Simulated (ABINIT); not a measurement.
# SiC (Moissanite 3C) (F-43m) in ABINIT: further runs, part 2 of 2

ABINIT 10.8.3 (patched build).

## Step 4: Single point, LDA

Input file run.abi:

```
# Pseudopotentials
pp_dirpath "./"
pseudos "Si.upf, C.upf"

# Structure
acell 3*1.0 Angstrom
rprim
     0.0000000000     2.1790000000     2.1790000000
     2.1790000000     0.0000000000     2.1790000000
     2.1790000000     2.1790000000     0.0000000000
ntypat 2
znucl 14 6
natom 2
typat 1 2
xcart
     0.0000000000     0.0000000000     0.0000000000
     6.1765698383     6.1765698383     6.1765698383

# Plane-wave basis
ecut 1006.821291 eV

# k points
kptopt 1
ngkpt 8 8 8
nshiftk 1
shiftk 0.0 0.0 0.0

# Exchange and correlation
ixc 7

# Bands and occupations
nband 8
occopt 3
tsmear 0.00183747

# SCF cycle
nstep 100
tolvrs 1.0e-10

# Output
iomode 3
prtwf 0
prtden 0
prteig 0
prtebands 0
```

Potentials or basis: PseudoDojo NC SR LDA v0.4.1 standard.

Started as:

```
abinit run.abi > log 2>&1
```

run.abo:

```text
.Version 10.8.3 of ABINIT
 Symmetries : space group F-4 3 m (#216); Bravais cF (face-center cubic)
================================================================================
 Values of the parameters that define the memory need of the present run
     intxc =       0    ionmov =       0      iscf =       7    lmnmax =       6
     lnmax =       6     mgfft =      32  mpssoang =       3    mqgrid =    3001
     natom =       2  nloc_mem =       1    nspden =       1   nspinor =       1
    nsppol =       1      nsym =      24    n1xccc =    2501    ntypat =       2
    occopt =       3   xclevel =       1
       mpw =        1514          nfft =       32768          nkpt =          29
================================================================================
================================================================================

--------------------------------------------------------------------------------
------------- Echo of variables that govern the present computation ------------
--------------------------------------------------------------------------------
 -outvars: echo values of preprocessed input variables --------
            acell      1.8897261259E+00  1.8897261259E+00  1.8897261259E+00 Bohr
              amu      2.80855000E+01  1.20110000E+01
             ecut      3.70000000E+01 Hartree
              ixc           7
         kptrlatt        8    0    0      0    8    0      0    0    8
          kptrlen      4.65866071E+01
            natom           2
            nband           8
            ngfft          32      32      32
             nkpt          29
            nstep         100
             nsym          24
           ntypat           2
           occopt           3
           prtden           0
        prtebands           0
           prteig           0
            prtwf           0
            rprim      0.0000000000E+00  2.1790000000E+00  2.1790000000E+00
                       2.1790000000E+00  0.0000000000E+00  2.1790000000E+00
                       2.1790000000E+00  2.1790000000E+00  0.0000000000E+00
          spgroup         216
           tolvrs      1.00000000E-10
           tsmear      1.83747000E-03 Hartree
            typat      1  2
           xangst      0.0000000000E+00  0.0000000000E+00  0.0000000000E+00
                       3.2685000000E+00  3.2685000000E+00  3.2685000000E+00
            xcart      0.0000000000E+00  0.0000000000E+00  0.0000000000E+00
                       6.1765698425E+00  6.1765698425E+00  6.1765698425E+00
             xred      0.0000000000E+00  0.0000000000E+00  0.0000000000E+00
                       7.5000000000E-01  7.5000000000E-01  7.5000000000E-01
            znucl       14.00000    6.00000

================================================================================

 chkinp: Checking input parameters for consistency.

================================================================================
== DATASET  1 ==================================================================

--- !DatasetInfo
iteration_state: {dtset: 1, }
dimensions: {natom: 2, nkpt: 29, mband: 8, nsppol: 1, nspinor: 1, nspden: 1, mpw: 1514, }
cutoff_energies: {ecut:  37.0, pawecutdg:  -1.0, }
electrons: {nelect:   8.00000000E+00, charge:   0.00000000E+00, occopt:   3.00000000E+00, tsmear:   1.83747000E-03, }
meta: {optdriver: 0, ionmov: 0, optcell: 0, iscf: 7, paral_kgb: 0, }
...

 Exchange-correlation functional for the present dataset will be:
  LDA: Perdew-Wang 92 LSD fit to Ceperley-Alder data - ixc=7
  J.P.Perdew and Y.Wang, PRB 45, 13244 (1992)

 Real(R)+Recip(G) space primitive vectors, cartesian coordinates (Bohr,Bohr^-1):
 R(1)=  0.0000000  4.1177132  4.1177132  G(1)= -0.1214266  0.1214266  0.1214266
 R(2)=  4.1177132  0.0000000  4.1177132  G(2)=  0.1214266 -0.1214266  0.1214266
 R(3)=  4.1177132  4.1177132  0.0000000  G(3)=  0.1214266  0.1214266 -0.1214266
 Unit cell volume ucvol=  1.3963629E+02 bohr^3
[... 46 lines left out ...]
lattice_vectors:
- [  0.0000000,   4.1177132,   4.1177132, ]
- [  4.1177132,   0.0000000,   4.1177132, ]
- [  4.1177132,   4.1177132,   0.0000000, ]
lattice_lengths: [   5.82333,    5.82333,    5.82333, ]
lattice_angles: [ 60.000,  60.000,  60.000, ] # degrees, (23, 13, 12)
lattice_volume:   1.3963629E+02
convergence: {deltae:  1.137E-13, res2:  5.824E-13, residm:  4.074E-05, diffor: null, }
etotal    :  -1.03163765E+01
entropy   :   0.00000000E+00
fermie    :   2.85759546E-01
cartesian_stress_tensor: # hartree/bohr^3
- [  1.77005126E-04,   0.00000000E+00,   0.00000000E+00, ]
- [  0.00000000E+00,   1.77005126E-04,   0.00000000E+00, ]
- [  0.00000000E+00,   0.00000000E+00,   1.77005126E-04, ]
pressure_GPa:  -5.2077E+00
xred      :
- [  0.0000E+00,   0.0000E+00,   0.0000E+00, Si]
- [  7.5000E-01,   7.5000E-01,   7.5000E-01,  C]
cartesian_forces: # hartree/bohr
- [ -0.00000000E+00,  -0.00000000E+00,  -0.00000000E+00, ]
- [ -0.00000000E+00,  -0.00000000E+00,  -0.00000000E+00, ]
force_length_stats: {min:   0.00000000E+00, max:   0.00000000E+00, mean:   0.00000000E+00, }
...

 Integrated electronic density in atomic spheres:
 ------------------------------------------------
 Atom  Sphere_radius  Integrated_density
    1        2.00000          1.94546505
    2        2.00000          4.20941694
================================================================================

 ----iterations are completed or convergence reached----

 Mean square residual over all n,k,spin=   27.909E-08; max=  40.743E-06
 reduced coordinates (array xred) for    2 atoms
       0.000000000000      0.000000000000      0.000000000000
       0.750000000000      0.750000000000      0.750000000000
 rms dE/dt=  0.0000E+00; max dE/dt=  0.0000E+00; dE/dt below (all hartree)
    1       0.000000000000      0.000000000000      0.000000000000
    2       0.000000000000      0.000000000000      0.000000000000

 cartesian coordinates (angstrom) at end:
    1      0.00000000000000     0.00000000000000     0.00000000000000
    2      3.26850000000000     3.26850000000000     3.26850000000000

 cartesian forces (hartree/bohr) at end:
    1     -0.00000000000000    -0.00000000000000    -0.00000000000000
    2     -0.00000000000000    -0.00000000000000    -0.00000000000000
 frms,max,avg= 0.0000000E+00 0.0000000E+00   0.000E+00  0.000E+00  0.000E+00 h/b

 cartesian forces (eV/Angstrom) at end:
    1     -0.00000000000000    -0.00000000000000    -0.00000000000000
    2     -0.00000000000000    -0.00000000000000    -0.00000000000000
 frms,max,avg= 0.0000000E+00 0.0000000E+00   0.000E+00  0.000E+00  0.000E+00 e/A
 length scales=  1.889726125908  1.889726125908  1.889726125908 bohr
              =  1.000000000000  1.000000000000  1.000000000000 angstroms
 Fermi (or HOMO) energy (hartree) =   0.28576   Average Vxc (hartree)=  -0.42137
 Eigenvalues (hartree) for nkpt=  29  k points:
 kpt#   1, nband=  8, wtk=  0.00195, kpt=  0.0000  0.0000  0.0000 (reduced coord)
  -0.30203    0.26116    0.26116    0.26116    0.49215    0.52586    0.52586    0.52586
      occupation numbers for kpt#   1
   2.00000    2.00000    2.00000    2.00000    0.00000    0.00000    0.00000    0.00000
 prteigrs : prtvol=0 or 1, do not print more k-points.

--- !EnergyTerms
iteration_state     : {dtset: 1, }
comment             : Components of total free energy in Hartree
kinetic             :  5.91848934529257E+00
hartree             :  1.15542773010727E+00
xc                  : -3.77802530535245E+00
Ewald energy        : -1.04656108775139E+01
psp_core            :  6.31415798608943E-01
local_psp           : -4.07529833692172E+00
non_local_psp       :  2.97225136799543E-01
internal            : -1.03163765089797E+01
'-kT*entropy'       : -1.21775848001695E-09
total_energy        : -1.03163765101975E+01
total_energy_eV     : -2.80722905877949E+02
band_energy         :  3.63837588830353E-01
...

 Cartesian components of stress tensor (hartree/bohr^3)
  sigma(1 1)=  1.77005126E-04  sigma(3 2)=  0.00000000E+00
  sigma(2 2)=  1.77005126E-04  sigma(3 1)=  0.00000000E+00
  sigma(3 3)=  1.77005126E-04  sigma(2 1)=  0.00000000E+00

-Cartesian components of stress tensor (GPa)         [Pressure= -5.2077E+00 GPa]
- sigma(1 1)=  5.20767060E+00  sigma(3 2)=  0.00000000E+00
- sigma(2 2)=  5.20767060E+00  sigma(3 1)=  0.00000000E+00
- sigma(3 3)=  5.20767060E+00  sigma(2 1)=  0.00000000E+00

== END DATASET(S) ==============================================================
================================================================================

 -outvars: echo values of variables after computation  --------
            acell      1.8897261259E+00  1.8897261259E+00  1.8897261259E+00 Bohr
           etotal     -1.0316376510E+01
            fcart     -0.0000000000E+00 -0.0000000000E+00 -0.0000000000E+00
                      -0.0000000000E+00 -0.0000000000E+00 -0.0000000000E+00
            rprim      0.0000000000E+00  2.1790000000E+00  2.1790000000E+00
                       2.1790000000E+00  0.0000000000E+00  2.1790000000E+00
                       2.1790000000E+00  2.1790000000E+00  0.0000000000E+00
           strten      1.7700512596E-04  1.7700512596E-04  1.7700512596E-04
                       0.0000000000E+00  0.0000000000E+00  0.0000000000E+00
           xangst      0.0000000000E+00  0.0000000000E+00  0.0000000000E+00
                       3.2685000000E+00  3.2685000000E+00  3.2685000000E+00
             xred      0.0000000000E+00  0.0000000000E+00  0.0000000000E+00
                       7.5000000000E-01  7.5000000000E-01  7.5000000000E-01
 Calculation completed.
```

Results:

```yaml
Free_energy: -280.7229 eV
Pressure: -5.2 GPa
Band_gap_on_the_k_mesh: 1.33 eV, indirect (least direct gap 4.53 eV)
Valence_electrons_inside_the_program's_atomic_spheres: Si 1.95; C 4.21
```

## Step 5: Comparison with measurements

Step 2. Measured gap of SiC: 2.4 eV (indirect; quoted in “Insight into the structural, elastic and electronic properties of a new orthorhombic 6O-SiC polytype”, 2020, pmc:7200658). This calculation gives 1.33 eV (-1.07 eV). The value is that of LDA on a finite k mesh, which can miss the band edges, without temperature or zero-point motion. Semilocal functionals fall short of measured gaps as a rule.

Step 3. Measured gap of SiC: 2.4 eV (indirect; quoted in “Insight into the structural, elastic and electronic properties of a new orthorhombic 6O-SiC polytype”, 2020, pmc:7200658). This calculation gives 1.33 eV (-1.07 eV). The value is that of LDA on a finite k mesh, which can miss the band edges, without temperature or zero-point motion. Semilocal functionals fall short of measured gaps as a rule.

Step 4. Measured gap of SiC: 2.4 eV (indirect; quoted in “Insight into the structural, elastic and electronic properties of a new orthorhombic 6O-SiC polytype”, 2020, pmc:7200658). This calculation gives 1.33 eV (-1.07 eV). The value is that of LDA on a finite k mesh, which can miss the band edges, without temperature or zero-point motion. Semilocal functionals fall short of measured gaps as a rule.
